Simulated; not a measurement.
## NMR crystallography of KBr with Na replacing K: given against relaxed positions

Start: a supercell of KBr (CsCl type, Pm-3m) built from a computed structure from the Materials Project (it need not be an observed phase), with all atoms left at the host's positions.

Space group Fm-3m (No. 225); a = 16.1740 Å.

```csv
site,Wyckoff,site symmetry,x,y,z
Na,4a,m-3m,0.0000,0.0000,0.0000
K2,24d,m.mm,0.0000,0.2500,0.2500
K5,8c,-43m,0.2500,0.2500,0.2500
K8,24e,4m.m,0.2500,0.5000,0.5000
K12,4b,m-3m,0.5000,0.5000,0.5000
Br17,32f,.3m,0.1250,0.1250,0.1250
Br21,32f,.3m,0.3750,0.3750,0.3750
```

One atom of each set is listed; the run and its k-mesh use a cell of 32 atoms with edges of 11.44, 11.44, 11.44 Å.

The numbers come from a DFT calculation (PBE, plane waves and PAW, scalar-relativistic, 420 eV cutoff, Γ-centred 2×2×2 k-points, Fermi–Dirac smearing 0.01 eV).

The largest force at the start is 0.11 eV/Å. Relaxing the ions at fixed cell moves them by 0.065 Å at most (atom 18, Br) and 0.037 Å rms.

| site | moved (Å) | first shell before | first shell after | V_zz before (10²¹ V/m²) | η before |
| --- | --- | --- | --- | --- | --- |
| Na | 0.000 | 8 Br at 3.50 Å | 8 Br at 3.44 Å | 0.00 | – |
| K2 | 0.000 | 8 Br at 3.50 Å | 8 Br at 3.50–3.52 Å | 0.009 | 0.87 |
| K8 | 0.035 | 8 Br at 3.50 Å | 8 Br at 3.46–3.53 Å | -0.058 | 0.00 |
| Br17 | 0.065 | 1 Na at 3.50 Å, 7 K at 3.50 Å | 1 Na at 3.44 Å, 7 K at 3.46–3.57 Å | 1.58 | 0.00 |
| Br21 | 0.020 | 8 K at 3.50 Å | 8 K at 3.48–3.53 Å | 0.049 | 0.00 |

(1) What are V_zz and η after the relaxation?

Answers

(1) 

```tsv
site	V_zz after	η after	change of V_zz
Na	0.00	–	0.00
K2	-0.074	0.68	–
K8	-0.11	0.00	-0.06
Br17	1.47	0.00	-0.11
Br21	0.27	0.00	+0.22
```

The largest change of V_zz along a kept axis is on Br21, from 0.049 to 0.27. In per cent, |V_zz| changes by -7 on Br (all sites that start above 0.5). On K2 the largest principal value lies along another axis in the second run, so the two V_zz can't be compared directly. Other sites without a gradient aren't listed.

The defect repeats with the cell of 32 atoms, so it feels its images: sites between two images don't show the values beside a lone defect, and zeros or small values of η there can come from the images' arrangement.
Before: The neighbours have not yet relaxed around the defect (largest force 0.11 eV/Å), so a real crystal will differ.
After: The relaxation keeps the site symmetry m-3m of the start, so the impurity can't leave its site; a start off the site could end lower.

Of two timed runs behind this (inputs of 32 atoms), the shorter took 42 s of wall time and the longer 82 s, on one thread of Arm Neoverse V2. Launch command: `dft run input.yaml --threads 1 --pin off --max-ram 3072MiB --backend cpu --events-out ev --progress --plain --runs-dir out`. The machines were shared, and the program was a development build.
